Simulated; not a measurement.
## K3NaS2O8: Electric field gradients

The cell is a Materials Project structure (computed, not necessarily an observed phase), taken as it stands.

```yaml
crystal:
  lattice:
    - [5.76537, 0.00000, 0.00000]
    - [-2.88268, 4.99296, 0.00000]
    - [0.00000, 0.00000, 7.41233]
  atoms:
    - { symbol: K, position: [0.33333, 0.66667, 0.17633] }
    - { symbol: K, position: [0.00000, 0.00000, 0.50000] }
    - { symbol: K, position: [0.66667, 0.33333, 0.82367] }
    - { symbol: Na, position: [0.00000, 0.00000, 0.00000] }
    - { symbol: S, position: [0.66667, 0.33333, 0.26831] }
    - { symbol: S, position: [0.33333, 0.66667, 0.73169] }
    - { symbol: O, position: [0.19238, 0.80762, 0.80277] }
    - { symbol: O, position: [0.19238, 0.38477, 0.80277] }
    - { symbol: O, position: [0.61523, 0.80762, 0.80277] }
    - { symbol: O, position: [0.38477, 0.19238, 0.19723] }
    - { symbol: O, position: [0.80762, 0.61523, 0.19723] }
    - { symbol: O, position: [0.80762, 0.19238, 0.19723] }
    - { symbol: O, position: [0.66667, 0.33333, 0.46697] }
    - { symbol: O, position: [0.33333, 0.66667, 0.53302] }
```

Atom numbers follow the list; atoms alike are taken as one site, whose name carries the number of the first.

Level of theory: DFT, PBE, plane waves and PAW, scalar-relativistic, 420 eV cutoff, Γ-centred 5×5×3 k-points, Fermi–Dirac smearing 0.02 eV.

C_Q = eQV_zz/h, which is 24.18 MHz for Q = 1 b and V_zz = 10²¹ V/m²; η = (V_xx − V_yy)/V_zz. Directions are in the Cartesian axes of the cell vectors above, for the atom listed; none is given where the gradient is under 0.02 or η is above 0.95.

Question: What field gradients does the calculation give at each kind of site?

Answer: 

```json
{"site": "K1", "first atom": "1", "first shell": "10 O at 2.64–3.11 Å", "V_zz (10²¹ V/m²)": "0.24", "η": "0.00", "direction of V_zz (x, y, z)": "0.00 0.00 1.00"}
{"site": "K2", "first atom": "2", "first shell": "12 O at 2.95–3.34 Å", "V_zz (10²¹ V/m²)": "-0.87", "η": "0.00", "direction of V_zz (x, y, z)": "0.00 0.00 1.00"}
{"site": "Na", "first atom": "4", "first shell": "6 O at 2.41 Å", "V_zz (10²¹ V/m²)": "-0.005", "η": "0.00", "direction of V_zz (x, y, z)": "–"}
{"site": "S", "first atom": "5", "first shell": "4 O at 1.47–1.50 Å", "V_zz (10²¹ V/m²)": "-1.41", "η": "0.00", "direction of V_zz (x, y, z)": "0.00 0.00 1.00"}
{"site": "O7", "first atom": "7", "first shell": "1 S at 1.50 Å; also 1 Na at 2.41 Å, 4 K at 2.90–3.11 Å", "V_zz (10²¹ V/m²)": "13.48", "η": "0.01", "direction of V_zz (x, y, z)": "0.81 -0.47 -0.36"}
{"site": "O13", "first atom": "13", "first shell": "1 S at 1.47 Å; also 4 K at 2.64–3.34 Å", "V_zz (10²¹ V/m²)": "13.17", "η": "0.00", "direction of V_zz (x, y, z)": "0.00 0.00 1.00"}
```

An axis of threefold or higher order runs through K1, K2, Na, S and O13, so V_zz lies along it and η is zero. At O7 V_zz points along its bond to S (within 1°).

Run time: the run behind this (14 atoms in its input) needed 11 s on one thread of Intel Xeon 6975P-C (Granite Rapids). Command: `dft run input.yaml --threads 1 --pin off --max-ram 2560MiB --backend cpu --events-out ev --progress --plain --runs-dir out`. The host was shared with other jobs. The program was a development build.
